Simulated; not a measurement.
ScOF in 6 trial structures

ScOF was placed in 6 structures, taken from a database of computed structures, borrowed from other compounds or built from prototypes, and relaxed with PBEsol and then r2SCAN+rVV10 in a plane-wave code, symmetry kept. Energies are static, from a final single point; gaps are the least over its mesh and special points. Computed values for non-magnetic cells; some structures come from databases, others from prototypes and may be hypothetical.

```json
{"start": "PbFCl type", "ends in": "P4/nmm", "volume (Å³/atom)": "11.47", "energy, r2SCAN+rVV10 (meV/atom)": "115", "gap, r2SCAN+rVV10 (eV)": "5.04", "shaken (PBEsol)": "falls 73 meV"}
{"start": "LiBC type (No. 194)", "ends in": "P6_3/mmc", "volume (Å³/atom)": "10.05", "energy, r2SCAN+rVV10 (meV/atom)": "1753", "gap, r2SCAN+rVV10 (eV)": "metal", "shaken (PBEsol)": "falls 1537 meV"}
{"start": "database cell P2_1/c (12 atoms)", "ends in": "P2_1/c", "volume (Å³/atom)": "11.34", "energy, r2SCAN+rVV10 (meV/atom)": "0", "gap, r2SCAN+rVV10 (eV)": "5.04", "shaken (PBEsol)": "not tested"}
{"start": "CaClF type (No. 129)", "ends in": "P4/nmm", "volume (Å³/atom)": "9.59", "energy, r2SCAN+rVV10 (meV/atom)": "204", "gap, r2SCAN+rVV10 (eV)": "2.82", "shaken (PBEsol)": "returns (6 atoms)"}
{"start": "NaSnP type (No. 186)", "ends in": "P6_3mc", "volume (Å³/atom)": "11.73", "energy, r2SCAN+rVV10 (meV/atom)": "219", "gap, r2SCAN+rVV10 (eV)": "5.04", "shaken (PBEsol)": "returns (6 atoms)"}
{"start": "LiBeP type (No. 129)", "ends in": "P4/nmm", "volume (Å³/atom)": "11.47", "energy, r2SCAN+rVV10 (meV/atom)": "115", "gap, r2SCAN+rVV10 (eV)": "5.04", "shaken (PBEsol)": "falls 73 meV"}
```
Energies count from the lowest cell; the last column tells what a randomly displaced small cell does when relaxed without symmetry, which tests only the distortions that fit it.

Of the symmetric cells the lowest is the one started from database cell P2_1/c (12 atoms), which ends in P2_1/c (No. 14), 115 meV an atom below the next (PbFCl type). Other structures, not tried here, could lie lower.

The start from LiBeP type (No. 129) relaxes into the same structure as PbFCl type. The falls are PBEsol's, in meV an atom on the shaken cell's own mesh; a cell that falls isn't a minimum, and its place in the table may change once it distorts.

The cells in order of energy (the first three):
- database cell P2_1/c (12 atoms): P2_1/c, 11.34 Å³ an atom. Around Sc lie 4 O at 2.06–2.13 Å and 3 F at 2.12–2.27 Å; around O lie 4 Sc at 2.06–2.13 Å; around F lie 3 Sc at 2.12–2.27 Å.
- PbFCl type: P4/nmm, 11.47 Å³ an atom. O is surrounded by 4 Sc at 2.07 Å; Sc is surrounded by 1 F at 1.97 Å and 4 O at 2.07 Å; F is surrounded by 1 Sc at 1.97 Å.
- CaClF type (No. 129): P4/nmm, 9.59 Å³ an atom. Around Sc lie 5 O at 2.06–2.33 Å and 4 F at 2.20 Å; around O lie 5 Sc at 2.06–2.33 Å; around F lie 4 Sc at 2.20 Å and 4 F at 2.26 Å.

The lowest symmetric cell:
```xyz
12
Lattice="5.1336 0.0000 -0.3604 0.0000 5.1359 0.0000 -0.5159 0.0000 5.1964" Properties=species:S:1:pos:R:3 pbc="T T T"
Sc    3.7797    2.4243    3.4121
Sc    0.5801   -0.1436    4.0221
Sc    0.8380    2.7116    1.4239
Sc    4.0376    5.2795    0.8139
O    -0.0322    1.2634    2.6457
O     0.2258    1.3046    0.0475
O     4.6498    3.8726    2.1903
O     4.3919    3.8313    4.7885
F     2.1825    4.2582    0.6800
F     1.9246    3.4456    3.2782
F     2.4351    0.8777    4.1560
F     2.6931    1.6903    1.5578
```

Wall time of the runs with 6 to 12 atoms in the input: r2SCAN+rVV10 single point (6 runs), 13 to 32 s each; PBEsol relaxation (11 runs), 24 s to 3.4 min each; r2SCAN+rVV10 relaxation (6 runs), 34 s to 3.7 min each. They ran on 2 to 4 threads of various Arm Neoverse processors. Launch command of the longest: `dft run input.yaml --threads 2 --pin off --max-ram 2211MiB --backend cpu --events-out ev --progress --plain --runs-dir out`. This isn't a like-for-like benchmark. The hosts were shared, and the program was a development build.
